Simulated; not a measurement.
# TaRu: the cost of one run

Program: an electronic-structure code. Level of theory: DFT, at the level named in each step. These are calculated values, not measurements.

### Step 1. The system as given

It takes space group P4/mmm (No. 123, tetragonal). The conventional cell has a = 3.053 Å, b = 3.053 Å, c = 3.389 Å, α = 90.00°, β = 90.00°, γ = 90.00°. Around Ta (site symmetry 4/mmm) lie 8 Ru at 2.74 Å and 4 Ta at 3.05 Å. Ru (site symmetry 4/mmm) has 8 Ta at 2.74 Å and 4 Ru at 3.05 Å in its first shell of neighbours.

Structure file:

```cif
data_structure
_symmetry_space_group_name_H-M 'P 1'
_symmetry_Int_Tables_number 1
_cell_length_a 3.0530
_cell_length_b 3.0530
_cell_length_c 3.3890
_cell_angle_alpha 90.000
_cell_angle_beta 90.000
_cell_angle_gamma 90.000
_cell_volume 31.59
loop_
_atom_site_label
_atom_site_type_symbol
_atom_site_fract_x
_atom_site_fract_y
_atom_site_fract_z
_atom_site_occupancy
Ta1 Ta 0.50000 0.50000 0.50000 1
Ru1 Ru 0.00000 0.00000 0.00000 1
```

The cell comes from a crystallographic database entry that wasn't checked; take it as a given geometry, which may be far from equilibrium.

Atoms are numbered in the order of the input: Ta1, Ru2.

### Step 2. No relativity, LAPW

input.yaml

```yaml
crystal:
  lattice:
    - [3.053, 0.0, 0.0]
    - [0.0, 3.053, 0.0]
    - [0.0, 0.0, 3.389]
  atoms:
    - { symbol: Ta, position: [0.5, 0.5, 0.5] }
    - { symbol: Ru, position: [0.0, 0.0, 0.0] }
kpoints:
  mp_grid: { grid: [11, 11, 10] }
  band_path:
    path:
      - [0.0, 0.0, 0.0]
      - [0.0, 0.5, 0.0]
      - [0.5, 0.5, 0.0]
      - [0.0, 0.0, 0.0]
      - [0.0, 0.0, 0.5]
      - [0.0, 0.5, 0.5]
      - [0.5, 0.5, 0.5]
      - [0.0, 0.0, 0.5]
      - [0.0, 0.5, 0.0]
    npoints: 5
scf:
  occupations: { method: fermi_dirac, width: 0.05 }
hamiltonian:
  xc: pbe
  pseudopotentials:
    kind: all_electron
    lapw: { basis_error: 0.0005 }
    relativity: none
output:
  forces: true
  stress: true
  eigenvalues: true
```

On the command line:

```console
dft run input.yaml --threads 1 --pin off --max-ram 2048MiB --backend cpu --events-out ev --progress --plain --runs-dir out
```

Q: Estimate wall time and peak memory on 1 thread of AMD EPYC 7R43 (Zen 3), shared host.

About 84 s, with a peak of 0.74 GiB.
